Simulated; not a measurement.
# NaTiS2: bands on a fine mesh, and optics

What do the bands imply for light and for carriers? Levels are solved on a fine mesh after the ground state. Runs: cell and atoms relaxed (PAW); reference run (PAW and LAPW).

Method: DFT PBEsol, frozen-core PAW and all-electron LAPW, scalar-relativistic unless said.

### 1 The system as given

It takes space group R-3m (No. 166, trigonal). The conventional cell has a = 3.469 Å, b = 3.469 Å, c = 20.580 Å, α = 90.00°, β = 90.00°, γ = 120.00°. Around Na (site symmetry -3m) lie 6 S at 2.98 Å. Ti (site symmetry -3m) is surrounded by 6 S at 2.35 Å. Around S (site symmetry 3m) lie 3 Ti at 2.35 Å and 3 Na at 2.98 Å.

Structure file:

```cif
data_structure
_symmetry_space_group_name_H-M 'R-3m:H'
_symmetry_Int_Tables_number 166
_cell_length_a 3.4690
_cell_length_b 3.4690
_cell_length_c 20.5800
_cell_angle_alpha 90.000
_cell_angle_beta 90.000
_cell_angle_gamma 120.000
_cell_volume 214.48
loop_
_atom_site_label
_atom_site_type_symbol
_atom_site_symmetry_multiplicity
_atom_site_Wyckoff_symbol
_atom_site_fract_x
_atom_site_fract_y
_atom_site_fract_z
_atom_site_occupancy
Na1 Na 3 b 0.66667 0.33333 0.83333 1
Ti1 Ti 3 a 0.00000 0.00000 0.00000 1
S1 S 6 c 0.33333 0.66667 0.94067 1
```

Cartesian axes are those of the input's lattice vectors. The structure goes back to a database entry.

### 2 Cell and atoms relaxed, PAW

Input file input.yaml:

```yaml
crystal:
  lattice:
    - [1.73449999999, 1.00141404191, 6.86]
    - [-1.73449999999, 1.00141404191, 6.86]
    - [0.0, -2.00282808381, 6.86]
  atoms:
    - { symbol: Na, position: [0.5, 0.5, 0.5] }
    - { symbol: Ti, position: [0.0, 0.0, 0.0] }
    - { symbol: S, position: [0.274, 0.274, 0.274] }
    - { symbol: S, position: [0.726, 0.726, 0.726] }
kpoints:
  mp_grid: { grid: [12, 12, 12] }
scf:
  occupations: { method: fermi_dirac, width: 0.1 }
hamiltonian:
  xc: pbesol
  pseudopotentials: { kind: paw }
relax:
  f_tol: 0.002
  max_steps: 80
  cell: {}
output:
  forces: true
  stress: true
  write_density: true
  write_potential: true
  elf: true
  volumetric_format: npy
```

Run with:

```
$ dft run input.yaml --threads 2 --pin off --max-ram 6144MiB --backend cpu --events-out ev --progress --plain --runs-dir out
```

The program printed, shortened:

```text
[...]
Pseudopotentials: kind: paw
Pseudopotential: Na, paw, valence charge 9, recommended cutoff 420 eV (normal), Na.paw
Pseudopotential: Ti, paw, valence charge 12, recommended cutoff 420 eV (normal), Ti.paw
Pseudopotential: S, paw, valence charge 6, recommended cutoff 420 eV (normal), S.paw
Functional definition: PBEsol
[...]
Crystal: 4 atoms, lattice volume = 71.493 Å³
Basis set: ecut = 420 eV, 1403 PW (Γ), FFT grids on a1−a2, a2, −a2+a3, exchange–correlation on 48×96×48 points (8 copies of the dense FFT grid, shifted against one another)
Bands: 21, of which v1, the nominal top of the filled ones, is band 17 counted from 1 (16 counted from 0)
Symmetry: 12 space group operations
[...]
relax step   2: F+E_penalty+E_count = -5725.24369175 eV  Δ(F+E_penalty+E_count) = -6.136e-1 eV  max|allowed force component| = 2.768e-1 eV/Å  Δτ_max = 0.1978 Å  P = +0.432 GPa  Ω = 70.602 Å³  energy of the carried Pulay correction = +4.874e-5 eV  (7 SCF iters, dr2 threshold 4.00e-7 eV, accepted)
[...]
relax step   3: F+E_penalty+E_count = -5725.26590369 eV  Δ(F+E_penalty+E_count) = -2.221e-2 eV  max|allowed force component| = 8.993e-2 eV/Å  Δτ_max = 0.0265 Å  P = +0.067 GPa  Ω = 70.293 Å³  energy of the carried Pulay correction = +6.582e-5 eV  (6 SCF iters, dr2 threshold 4.00e-7 eV, accepted)
[...]
SCF iter   1: F=—  HF=-5725.267267 eV  |F-HF|=—  |Δ(HF+E_count)|=         —  Δρ=6.61e-4  dr2=6.11e-4  ethr=1.88e-6  ⟨swp⟩=2.0  Hψ=20574  notcnv=0
```

### 3 The log goes on: cell and atoms relaxed by PAW

The log, continued:

```text
preconditioner: auto → Kerker (q_TF=auto, 2.407 Å⁻¹)  [metal: Δε(μ)=0.004 eV  Ē_g=7.501 eV  σ=0.100 eV  W_gap=0.01  n_scr=16 (ndim 8)  ℏωp=18.3 eV  f_vac=0.000  D(μ)=2.30/eV (n_scr^D=22)]
SCF iter   2: F=—  HF=-5725.267216 eV  |F-HF|=—  |Δ(HF+E_count)|=   5.09e-5  Δρ=3.60e-4  dr2=2.32e-4  ethr=1.85e-6  ⟨swp⟩=1.0  Hψ=3969  notcnv=0
SCF iter   3: F=—  HF=-5725.267176 eV  |F-HF|=—  |Δ(HF+E_count)|=   4.06e-5  Δρ=5.49e-5  dr2=1.23e-5  ethr=7.02e-7  ⟨swp⟩=1.6  Hψ=4081  notcnv=0
SCF iter   4: F=—  HF=-5725.267173 eV  |F-HF|=—  |Δ(HF+E_count)|=   2.17e-6  Δρ=3.07e-5  dr2=2.01e-6  ethr=3.72e-8  ⟨swp⟩=2.0  Hψ=4495  notcnv=0
iter 5 did not close the SCF: its close was put off for the readings that it lacked (scf_convergence_deferred on its scf_iter line)
SCF iter   5: F=-5725.267173 eV  HF=-5725.267173 eV  |F-HF|=2.09e-7  |Δ(HF+E_count)|=   4.76e-7  Δρ=1.34e-5  dr2=2.83e-7  ethr=6.10e-9  ⟨swp⟩=2.3  Hψ=6399  notcnv=0
SCF iter   6: F=-5725.267173 eV  HF=-5725.267173 eV  |F-HF|=1.91e-8  |Δ(HF+E_count)|=   7.84e-8  Δρ=6.57e-6  dr2=2.90e-8  ethr=8.57e-10  ⟨swp⟩=6.0  Hψ=25470  notcnv=0
SCF 4 converged in 6 iterations: F = -5725.267173 eV  dr2 = 2.90e-8
relax step   4: F+E_penalty+E_count = -5725.26717292 eV  Δ(F+E_penalty+E_count) = -1.269e-3 eV  max|allowed force component| = 5.513e-3 eV/Å  Δτ_max = 0.0115 Å  P = +0.029 GPa  Ω = 70.039 Å³  energy of the carried Pulay correction = +7.986e-5 eV  (6 SCF iters, dr2 threshold 4.00e-7 eV, accepted)
Crystal: 4 atoms, lattice volume = 70.082 Å³
iter 1 solved again at ethr=3.18e-9 eV; its pass at ethr=3.10e-3 eV (dr2=1.05e-6 eV) is discarded
SCF iter   1: F=—  HF=-5725.267185 eV  |F-HF|=—  |Δ(HF+E_count)|=         —  Δρ=3.53e-5  dr2=8.09e-7  ethr=3.18e-9  ⟨swp⟩=2.4  Hψ=20399  notcnv=0
preconditioner: auto → Kerker (q_TF=auto, 2.406 Å⁻¹)  [metal: Δε(μ)=0.002 eV  Ē_g=7.490 eV  σ=0.100 eV  W_gap=0.01  n_scr=16 (ndim 8)  ℏωp=18.3 eV  f_vac=0.000  D(μ)=2.31/eV (n_scr^D=22)]
SCF iter   2: F=—  HF=-5725.267180 eV  |F-HF|=—  |Δ(HF+E_count)|=   5.71e-6  Δρ=1.91e-5  dr2=2.57e-7  ethr=2.45e-9  ⟨swp⟩=2.2  Hψ=6748  notcnv=0
SCF iter   3: F=—  HF=-5725.267180 eV  |F-HF|=—  |Δ(HF+E_count)|=   1.97e-8  Δρ=3.29e-6  dr2=1.71e-8  ethr=7.78e-10  ⟨swp⟩=2.0  Hψ=5091  notcnv=0
SCF iter   4: F=—  HF=-5725.267180 eV  |F-HF|=—  |Δ(HF+E_count)|=  8.28e-10  Δρ=1.31e-6  dr2=5.02e-9  ethr=5.19e-11  ⟨swp⟩=2.0  Hψ=6925  notcnv=0
iter 5 did not close the SCF: its close was put off for the readings that it lacked (scf_convergence_deferred on its scf_iter line)
SCF iter   5: F=-5725.267180 eV  HF=-5725.267180 eV  |F-HF|=5.93e-10  |Δ(HF+E_count)|=  5.06e-10  Δρ=5.69e-7  dr2=8.00e-10  ethr=1.52e-11  ⟨swp⟩=2.0  Hψ=4906  notcnv=0
SCF iter   6: F=-5725.267180 eV  HF=-5725.267180 eV  |F-HF|=2.18e-11  |Δ(HF+E_count)|=  2.06e-10  Δρ=1.81e-7  dr2=4.58e-11  ethr=2.42e-12  ⟨swp⟩=4.4  Hψ=19600  notcnv=0
SCF 5 converged in 6 iterations: F = -5725.267180 eV  dr2 = 4.58e-11
relax step   5: F+E_penalty+E_count = -5725.26717974 eV  Δ(F+E_penalty+E_count) = -6.821e-6 eV  max|allowed force component| = 1.317e-3 eV/Å  Δτ_max = 0.0008 Å  P = +0.005 GPa  Ω = 70.082 Å³  energy of the carried Pulay correction = +7.747e-5 eV  (6 SCF iters, dr2 threshold 1.90e-9 eV, accepted)
Initial wavefunctions: pseudopotential atomic-orbital guess (no wavefunctions were taken with the density)
iter 1 solved again at ethr=3.09e-8 eV; its pass at ethr=3.10e-3 eV (dr2=1.02e-5 eV) is discarded
SCF iter   1: F=—  HF=-5725.267110 eV  |F-HF|=—  |Δ(HF+E_count)|=         —  Δρ=5.11e-5  dr2=4.85e-8  ethr=3.09e-8  ⟨swp⟩=3.0  Hψ=30869  notcnv=0
SCF iter   2: F=—  HF=-5725.267109 eV  |F-HF|=—  |Δ(HF+E_count)|=   9.19e-7  Δρ=2.59e-5  dr2=1.26e-8  ethr=1.47e-10  ⟨swp⟩=2.0  Hψ=6836  notcnv=0
SCF iter   3: F=—  HF=-5725.267111 eV  |F-HF|=—  |Δ(HF+E_count)|=   1.76e-6  Δρ=1.40e-6  dr2=1.18e-10  ethr=3.82e-11  ⟨swp⟩=2.5  Hψ=6241  notcnv=0
iter 4 did not close the SCF: its close was put off for the readings that it lacked (scf_convergence_deferred on its scf_iter line)
SCF iter   4: F=-5725.267111 eV  HF=-5725.267111 eV  |F-HF|=2.18e-11  |Δ(HF+E_count)|=   4.02e-9  Δρ=1.91e-7  dr2=2.48e-11  ethr=1.00e-12  ⟨swp⟩=2.0  Hψ=5292  notcnv=0
iter 5 did not close the SCF: its close was put off for the readings that it lacked (scf_convergence_deferred on its scf_iter line)
SCF iter   5: F=-5725.267111 eV  HF=-5725.267111 eV  |F-HF|=3.64e-12  |Δ(HF+E_count)|=  3.27e-11  Δρ=4.18e-8  dr2=4.56e-12  ethr=1.00e-12  ⟨swp⟩=1.0  Hψ=3969  notcnv=0
iter 6 did not close the SCF: its close was put off for the readings that it lacked (scf_convergence_deferred on its scf_iter line)
SCF iter   6: F=-5725.267111 eV  HF=-5725.267111 eV  |F-HF|=0.00e0  |Δ(HF+E_count)|=    0.00e0  Δρ=2.20e-8  dr2=8.31e-13  ethr=1.00e-12  ⟨swp⟩=1.0  Hψ=3969  notcnv=0
iter 7 did not close the SCF: its close was put off for the readings that it lacked (scf_convergence_deferred on its scf_iter line)
SCF iter   7: F=-5725.267111 eV  HF=-5725.267111 eV  |F-HF|=9.09e-13  |Δ(HF+E_count)|=    0.00e0  Δρ=4.66e-9  dr2=3.21e-14  ethr=1.00e-12  ⟨swp⟩=1.0  Hψ=3969  notcnv=0
SCF iter   8: F=-5725.267111 eV  HF=-5725.267111 eV  |F-HF|=9.09e-13  |Δ(HF+E_count)|=  1.82e-12  Δρ=1.48e-9  dr2=3.74e-15  ethr=1.00e-12  ⟨swp⟩=3.0  Hψ=12409  notcnv=0
SCF 6 converged in 8 iterations: F = -5725.267111 eV  dr2 = 3.74e-15
relax step   6: F+E_penalty+E_count = -5725.26711074 eV  Δ(F+E_penalty+E_count) = +6.900e-5 eV  max|allowed force component| = 1.331e-3 eV/Å  Δτ_max = 0.0000 Å  P = +0.004 GPa  Ω = 70.082 Å³  stress off target by 1.18e-2 GPa  SCF on the basis re-selected at this cell (its energy is not comparable with the rows above)  (8 SCF iters)
basis re-selected at this cell: Δ(F+E_penalty+E_count) = +6.900e-5 eV, ΔP = -0.001 GPa vs the last step (what re-selecting the basis moved, of the pressure what is left beyond the Pulay correction that the steps carried, after the strain that the cell walked since its last selection, with what the two solves' SCF thresholds leave and, on support functions, any second-order correction that the steps lacked; it is no measure of the basis error at this ecutwfc). This SCF's stress stands 1.18e-2 GPa from its target on what of the cell is left free (relax.cell.stress_tol is 5.00e-2 GPa) and its largest allowed force component is 1.33e-3 eV/Å (relax.f_tol is 2.00e-3 eV/Å): within both
SCF converged after 8 iterations
Free energy (F): -5725.267111 eV
Harris-Foulkes:  -5725.267111 eV  (|F-HF|=9.09e-13)
Internal energy: -5725.192836 eV  (E = F + TS)
E sigma→0 (E₀):  -5725.229973 eV
Entropy (-TS):   -0.074275 eV (-18.569 meV/atom)
Fermi energy:    8.913062 eV
--- Per-component energies (eV) ---
  E_band       = -374.609606
  E_kinetic    = 610.026845
  E_local      = -2498.193411  (includes V_loc(G=0)·N_el)
  E_nonlocal   = 181.454822
  E_hartree    = 949.924352
  E_xc         = -330.061436
  E_vxc        = -349.539668  (∫ρ·V_xc dr)
  E_paw        = -2443.685485  (= ΣΔE_a)
  E_vpaw       = -218.206981  (= ΣTr[D̂ρ^β])
  E_aug_tail   = 0.000084  (compensation charges beyond the density's cutoff)
  E_ewald      = -2194.976583
  E_core_change = 0.317977  (= ΣΔE_core)
  E_smearing   = -0.074275  (= −TS)
  E_closure    = 0.000000  (closes the sum)
  Σ components = -5725.267111   (vs F -5725.267111, Δ=0.00e0)
--- Forces (eV/Å), atoms counted from 1 ---
  atom   1  Na     0.00000000     0.00000000     0.00000000
  atom   2  Ti     0.00000000    -0.00000000    -0.00000000
  atom   3  S      0.00000000    -0.00000000    -0.00133055
  atom   4  S      0.00000000     0.00000000     0.00133055
  max |Σ_I F_I| component: 2.31e-18 eV/Å
--- Stress (GPa, compression-positive) ---
        0.000323       0.000000      -0.000000
        0.000000       0.000323       0.000000
       -0.000000       0.000000       0.011757
  P = ⅓ Tr σ = 0.0041 GPa (0.041 kbar)
--- Band table (eV; the first three rows and the last of 189) ---
  k-point 0: bands = ["-48.6517", "-43.1498", "-25.0104", "-25.0104", "-24.9483", "-15.2445", "-15.2267", "-15.2267", "-5.5692", "-4.3402", "2.6111", "5.4198", "5.4198", "6.5654", "7.7250", "7.7250", "8.9727", "8.9727", "9.0085", "11.5116", "11.5116"]
  k-point 1: bands = ["-48.6510", "-43.1495", "-25.0180", "-25.0121", "-24.9468", "-15.2434", "-15.2313", "-15.2277", "-5.4920", "-4.3173", "2.7118", "5.1412", "5.4388", "6.7156", "7.1499", "7.4820", "8.9761", "9.1852", "9.2028", "11.2296", "11.4565"]
  k-point 2: bands = ["-48.6492", "-43.1489", "-25.0387", "-25.0168", "-24.9426", "-15.2439", "-15.2402", "-15.2305", "-5.2717", "-4.2522", "2.9985", "4.6350", "5.4816", "6.0456", "6.7960", "7.0537", "8.8734", "9.4970", "9.5737", "10.9067", "11.3688"]
  k-point 188: bands = ["-48.6517", "-43.1498", "-25.0104", "-25.0104", "-24.9483", "-15.2450", "-15.2267", "-15.2267", "-5.4369", "-4.5440", "3.4331", "5.0448", "5.4419", "5.4419", "7.6518", "7.6518", "8.9792", "8.9792", "9.5545", "11.6072", "11.6072"]
--- Relaxed structure (5 steps of the walk, 5 accepted, 1 SCFs on fresh bases) ---
  F+E_penalty+E_count = -5725.26711074 eV   max|allowed force component| = 1.331e-3 eV/Å   (the final SCF, on the basis selected at the relaxed cell)
  cell:  # Å, volume = 70.0824 Å³
    - [1.7392361979841358, 1.004148487092107, 6.688078827412756]
    - [-1.7392361979841358, 1.004148487092107, 6.688078827412756]
    - [2.1221963337537244e-34, -2.008296974179339, 6.688078827413489]
  atoms:
    - { symbol: Na, position: [0.5, 0.5, 0.5] }
    - { symbol: Ti, position: [3.371668563612219e-19, 3.3716685636122186e-19, 3.3716685636024205e-19] }
    - { symbol: S, position: [0.26257898757186643, 0.26257898757186643, 0.2625789875718664] }
    - { symbol: S, position: [0.7374210124281336, 0.7374210124281336, 0.7374210124281335] }
```

Wall time 43 s (2 threads of Intel Xeon Platinum 8259CL at 2.50GHz (Skylake/Cascade Lake), shared host); peak memory 0.62 GiB.

Step by step:

```csv
step,energy from step 1 (eV/cell),largest force component (eV/Å),pressure (GPa),volume (Å³)
1,0.0000,2.9692,8.57,71.49
2,-0.6136,0.2768,0.43,70.60
3,-0.6358,0.0899,0.07,70.29
4,-0.6370,0.0055,0.03,70.04
5,-0.6370,0.0013,0.00,70.08
6,-0.6370,0.0013,0.00,70.08
```

Step 1 is the start. Step 6 repeats the geometry before on a plane-wave basis chosen anew for that cell, so the energy can jump there without any move; the table keeps such jumps.

| input's cell | before | after | change |
| --- | --- | --- | --- |
| a (Å) | 7.146 | 6.983 | -2.3 % |
| b (Å) | 7.146 | 6.983 | -2.3 % |
| c (Å) | 7.146 | 6.983 | -2.3 % |
| α (°) | 28.09 | 28.84 | +0.75° |
| β (°) | 28.09 | 28.84 | +0.75° |
| γ (°) | 28.09 | 28.84 | +0.75° |
| volume (Å³/atom) | 17.87 | 17.52 | -2.0 % |

The largest move, 0.23 Å, apart from the change of the cell, is shared by several atoms, S4 among them.

(Part 1 of 3 ends here.)
